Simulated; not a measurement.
ReCl3: competing structures

All numbers below come from DFT PBE, scalar-relativistic, plane waves, PAW. Settings: cutoff 420 eV, Γ-centred meshes no coarser than 0.19 Å⁻¹ for metals and 0.3 Å⁻¹ for insulators (2π included), Gaussian smearing.

All energies are static (0 K, no zero-point motion). The comparison covers the computed candidates alone. The k mesh leaves about 4 meV/atom of noise in metals. No dispersion correction is applied, so the spacing between layers, chains or molecules is poorly fixed, and with it the volume and density (ReCl3 R-3m). Spin–orbit coupling is left out. No run is spin-polarised.

```
#   started from     space group  atoms  V (Å³/atom)  ΔE (meV/atom)  gap on mesh (eV)
1  database cell  R-3m (No. 166)     24         31.9              0              1.10
2      AlF3 type  R-3c (No. 167)      8         20.8            385              0.00
```

The lowest structure: Space group R-3m (No. 166), trigonal, a = 10.341 Å, c = 24.806 Å. Around Re lie 4 Cl at 2.26–2.42 Å, 2 Re at 2.44 Å and 1 Cl at 2.67 Å; Cl on Wyckoff site h (6 atoms of the primitive cell) has 2 Re at 2.42 Å; around Cl on Wyckoff site h (6 atoms of the primitive cell) lie 1 Re at 2.39 Å and 1 Re at 2.67 Å; around Cl on Wyckoff site h (6 atoms of the primitive cell) lie 1 Re at 2.26 Å. Its energy against the elements is -0.734 eV/atom. Formation energies are uncorrected and refer to the lowest elemental structures computed at the same level (Cl₂ as a molecule).

Space group R-3m:H (No. 166). a = 10.341 Å, b = 10.341 Å, c = 24.806 Å, α = 90.00°, β = 90.00°, γ = 120.00°
```csv
atom,site,symmetry,x,y,z
Re,18h,.m,0.4120,0.8239,0.9502
Cl,18h,.m,0.1775,0.3549,0.9510
Cl,18h,.m,0.2273,0.7727,0.2887
Cl,18h,.m,0.5613,0.4387,0.1389
```

The second: Space group R-3c (No. 167), trigonal, a = 5.986 Å, c = 16.088 Å. Re is coordinated by 6 Cl at 2.38 Å; Cl is coordinated by 2 Re at 2.38 Å.

Run times: 6 of the runs behind this (inputs of 2 to 24 atoms) took 5.9 s to 4.4 min of wall time each (median 17 s), on 1 to 4 threads of various AMD EPYC, Arm Neoverse and Intel Xeon processors (where recorded). Of these: PBE relaxation (2 atoms), 20 s on one thread; PBE cell relaxation (3 runs, 4 to 24 atoms), 14 s to 4.4 min each on 1 to 4 threads. Launch command of the longest: `dft run input.yaml --threads 1 --pin off --max-ram 2560MiB --backend cpu --events-out ev --progress --plain --runs-dir out`. This isn't a like-for-like benchmark. Some hosts were shared, and the program was a development build.
